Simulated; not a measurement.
Molecular dynamics on a 2×2×1 supercell (24 atoms) of Cu2Sb (P4/nmm), relaxed with r2SCAN. Forces come from PBE: Langevin thermostat and barostat (NPT), 1000 K, steps of 1.5 fs. Spin polarisation is off, nuclei are classical, and the run is far too short for thermal averages.

```yaml
crystal:
  lattice:
    - [8.0207937705, 0.0, 0.0]
    - [0.0, 8.0207937705, 0.0]
    - [0.0, 0.0, 6.0272542844]
  atoms:
    - { symbol: Cu, position: [0.0, 0.0, 0.0] }
    - { symbol: Cu, position: [0.25, 0.25, 0.0] }
    - { symbol: Cu, position: [0.25, 0.0, 0.2666302716] }
    - { symbol: Cu, position: [0.0, 0.25, 0.7333697284] }
    - { symbol: Sb, position: [0.25, 0.0, 0.7034489937] }
    - { symbol: Sb, position: [0.0, 0.25, 0.2965510063] }
    - { symbol: Cu, position: [0.0, 0.5, 0.0] }
    - { symbol: Cu, position: [0.25, 0.75, 0.0] }
    - { symbol: Cu, position: [0.25, 0.5, 0.2666302716] }
    - { symbol: Cu, position: [0.0, 0.75, 0.7333697284] }
    - { symbol: Sb, position: [0.25, 0.5, 0.7034489937] }
    - { symbol: Sb, position: [0.0, 0.75, 0.2965510063] }
    - { symbol: Cu, position: [0.5, 0.0, 0.0] }
    - { symbol: Cu, position: [0.75, 0.25, 0.0] }
    - { symbol: Cu, position: [0.75, 0.0, 0.2666302716] }
    - { symbol: Cu, position: [0.5, 0.25, 0.7333697284] }
    - { symbol: Sb, position: [0.75, 0.0, 0.7034489937] }
    - { symbol: Sb, position: [0.5, 0.25, 0.2965510063] }
    - { symbol: Cu, position: [0.5, 0.5, 0.0] }
    - { symbol: Cu, position: [0.75, 0.75, 0.0] }
    - { symbol: Cu, position: [0.75, 0.5, 0.2666302716] }
    - { symbol: Cu, position: [0.5, 0.75, 0.7333697284] }
    - { symbol: Sb, position: [0.75, 0.5, 0.7034489937] }
    - { symbol: Sb, position: [0.5, 0.75, 0.2965510063] }
kpoints:
  mp_grid: { grid: [2, 2, 2] }
hamiltonian:
  xc: pbe
scf:
  occupations: { method: fermi_dirac, width: 0.086 }
md:
  ensemble: npt_langevin
  temperature: 1000
  timestep: 1.5
  n_steps: 20
  initial_velocities: maxwell_boltzmann
  seed: 9484
```

Run as `dft run input.yaml --threads 4 --pin off --max-ram 4608MiB --backend cpu --events-out ev --progress --plain --runs-dir out`. It ended after 7.6 min on 4 threads of Arm Neoverse N1, on a shared host, load about 0.7 per core; peak host memory 2.8 GiB.

```tsv
step	t (fs)	T (K)	free energy F from step 0 (meV/atom)	kinetic energy (meV/atom)	pressure (GPa)	volume (Å³/atom)	largest force (eV/Å)
0	0	958	0.0	123.9	4.63	16.16	0.21
1	1.5	957	0.3	123.8	4.66	16.15	0.26
2	3	901	0.8	116.5	4.64	16.15	0.31
3	4.5	912	1.6	117.8	4.66	16.16	0.37
4	6	870	2.6	112.5	4.61	16.16	0.42
5	7.5	834	3.8	107.8	4.54	16.18	0.48
6	9	831	5.2	107.4	4.49	16.19	0.57
7	10.5	842	6.7	108.9	4.42	16.22	0.66
8	12	820	8.4	106.0	4.28	16.25	0.74
9	13.5	795	10.1	102.8	4.14	16.28	0.81
10	15	876	12.0	113.2	4.08	16.31	0.89
11	16.5	850	14.0	109.8	3.92	16.34	0.95
12	18	853	16.1	110.3	3.78	16.38	1.02
13	19.5	857	18.4	110.8	3.66	16.42	1.08
14	21	860	20.8	111.2	3.53	16.45	1.13
15	22.5	863	23.5	111.6	3.42	16.49	1.19
```

The temperature starts at 958 K, is lowest at step 9 (795 K, 13.5 fs) and ends at 863 K. The job's limit cut the run after 15 of 20 steps.

Positions (Å) and forces (eV/Å) at step 15:
```
cell (Å): 8.075 0.000 0.000; 0.000 8.075 0.000; 0.000 0.000 6.068
Cu   0.049   0.117  -0.038    -0.178  -0.521   0.228
Cu   1.918   2.058   0.101     0.441  -0.402  -0.737
Cu   2.038  -0.065   1.576    -0.106   0.599   0.640
Cu  -0.133   1.966   4.402     0.388   0.164  -0.339
Sb   1.984  -0.022   4.206     0.280   0.371   0.148
Sb   0.024   2.082   1.787    -0.142  -0.450   0.825
Cu   0.010   3.940  -0.110    -0.077   0.528   0.189
Cu   2.045   6.207   0.083    -0.073  -0.868  -0.508
Cu   1.915   3.974   1.585     0.481   0.631   0.343
Cu   0.148   6.110   4.422    -0.340  -0.137   0.201
Sb   2.041   4.093   4.294    -0.051  -0.055  -0.347
Sb  -0.095   5.973   1.832     0.252   0.207  -0.306
Cu   4.015  -0.012   0.038     0.274  -0.020  -0.034
Cu   6.128   2.033   0.035    -0.520  -0.339  -0.176
Cu   6.195  -0.023   1.676    -0.309  -0.013  -0.329
Cu   3.907   2.020   4.598     0.195  -0.459  -0.622
Sb   6.027   0.037   4.237    -0.091  -0.032   0.350
Sb   4.101   2.000   1.850    -0.106   0.037  -0.025
Cu   4.030   3.958  -0.091    -0.073   0.563   1.040
Cu   6.109   6.092  -0.064     0.022   0.093   0.407
Cu   6.114   3.936   1.617    -0.330   0.465   0.205
Cu   4.132   6.080   4.443    -0.335   0.020   0.081
Sb   6.030   4.071   4.336     0.215  -0.152  -0.847
Sb   4.020   6.025   1.840     0.183  -0.229  -0.387
```
